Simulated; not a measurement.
**How far is PAW off for HgSe?**

```xyz
2
Lattice="0.0000 2.9046 2.9046 2.9046 0.0000 2.9046 2.9046 2.9046 0.0000" Properties=species:S:1:pos:R:3 pbc="T T T"
Hg    0.0000    0.0000    0.0000
Se    2.9046    2.9046    2.9046
```

Atom numbers follow the list: Hg1, Se2.

The conventional cell has a = 5.809 Å, b = 5.809 Å, c = 5.809 Å, α = 90.00°, β = 90.00°, γ = 90.00°. Around Hg (atom 1) lie 6 Se at 2.90 Å. Se (atom 2) has 6 Hg at 2.90 Å as nearest neighbours.

The cell is the one relaxed in the Materials Project (mp-957), not relaxed further here; entries there can be hypothetical.

No spin–orbit coupling, which matters for the heavy atoms here.

All numbers are computed: DFT, r2SCAN, PAW with the program's default frozen-core files, scalar-relativistic; DFT, r2SCAN, all-electron LAPW, scalar-relativistic.

For PAW: a Γ-centred 10×10×10 k mesh, Fermi–Dirac smearing of 0.03 eV, cutoff 500 eV, no spin polarisation; the PAW files were made with PBE, and the program remakes their frozen cores for this functional. LAPW targets a basis error of 0.25 meV/atom. The runs share mesh, smearing and spin set-up. Plane-wave (PAW) pressures include the program's estimate of the Pulay term.

Stress and pressure are positive in compression.

Levels count from the Fermi level.

```tsv
quantity	PAW	LAPW
pressure (GPa)	-2.19	-2.18
highest filled level at X (eV)	-1.966	-1.967
lowest empty level at X (eV)	6.518	6.519
highest filled level at L (eV)	-5.237	-5.237
lowest empty level at L (eV)	0.103	0.103
highest filled level at K (eV)	-1.489	-1.489
lowest empty level at K (eV)	0.644	0.643
```

Run times: of two timed runs behind this (inputs of 2 atoms), the shorter took 12 s of wall time and the longer 30 s, on one thread (processor not recorded). Launch command: `dft run input.yaml --threads 1 --pin off --max-ram 2048MiB --backend cpu --events-out ev --progress --plain --runs-dir out`. The program was a development build.
